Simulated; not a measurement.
CdIn2O4 and ZnIn2O4 in the spinel type

Level of theory: DFT PBE, scalar-relativistic, plane waves, PAW. All cells share a 420 eV cutoff and Γ-centred k meshes spaced at most about 0.3 Å⁻¹ (2π included). No spin polarisation.

Formation energies are uncorrected and refer to the elements' standard structures at the same level (O₂ as a molecule).

CdIn2O4 in the spinel type (Fd-3m (No. 227); COD) has a = 9.316 Å, 14.44 Å³/atom, shortest distance 2.21 Å (In–O), formation energy -1.434 eV/atom, a gap of 0.92 eV on its mesh:

```xyz
14
Lattice="0.0000 4.6580 4.6580 4.6580 0.0000 4.6580 4.6580 4.6580 0.0000" Properties=species:S:1:pos:R:3 pbc="T T T"
Cd    6.9870    6.9870    6.9870
Cd    4.6580    4.6580    4.6580
In    1.1645    3.4935    3.4935
In    1.1645    1.1645    1.1645
In    3.4935    1.1645    3.4935
In    3.4935    3.4935    1.1645
O     3.3721    3.3721    3.3721
O     8.2729    5.7011    5.7011
O     5.7011    5.7011    8.2729
O     5.7011    8.2729    5.7011
O     5.9439    5.9439    3.3721
O     5.9439    3.3721    5.9439
O     8.2729    8.2729    8.2729
O     3.3721    5.9439    5.9439
```

Task: Predict cell, gap and energy of ZnIn2O4 in the same type.

Result: ZnIn2O4 (Materials Project) has a = 9.043 Å, 13.21 Å³/atom, shortest distance 2.05 Å (Zn–O), formation energy -1.488 eV/atom, a gap of 1.19 eV on its mesh. The volume per atom changes by -8.5 % and the formation energy by -0.054 eV/atom (from unrounded values). The gap widens by 0.27 eV. The covalent radius goes from 1.44 Å (Cd) to 1.22 Å (Zn), a change of -0.22 Å, and the nearest contact of that site goes from 2.23 Å (Cd–O) to 2.05 Å (Zn–O); the electronegativity goes from 1.69 to 1.65.

```cif
data_structure
_symmetry_space_group_name_H-M 'Fd-3m:1'
_symmetry_Int_Tables_number 227
_cell_length_a 9.0433
_cell_length_b 9.0433
_cell_length_c 9.0433
_cell_angle_alpha 90.000
_cell_angle_beta 90.000
_cell_angle_gamma 90.000
_cell_volume 739.56
loop_
_atom_site_label
_atom_site_type_symbol
_atom_site_symmetry_multiplicity
_atom_site_Wyckoff_symbol
_atom_site_fract_x
_atom_site_fract_y
_atom_site_fract_z
_atom_site_occupancy
Zn1 Zn 8 a 0.50000 0.00000 0.50000 1
In1 In 16 d 0.12500 0.62500 0.12500 1
O1 O 32 e 0.86890 0.13110 0.13110 1
```

Kohn–Sham gaps at this level usually fall short of measured ones. A negative formation energy doesn't yet make a cell stable against other compositions.
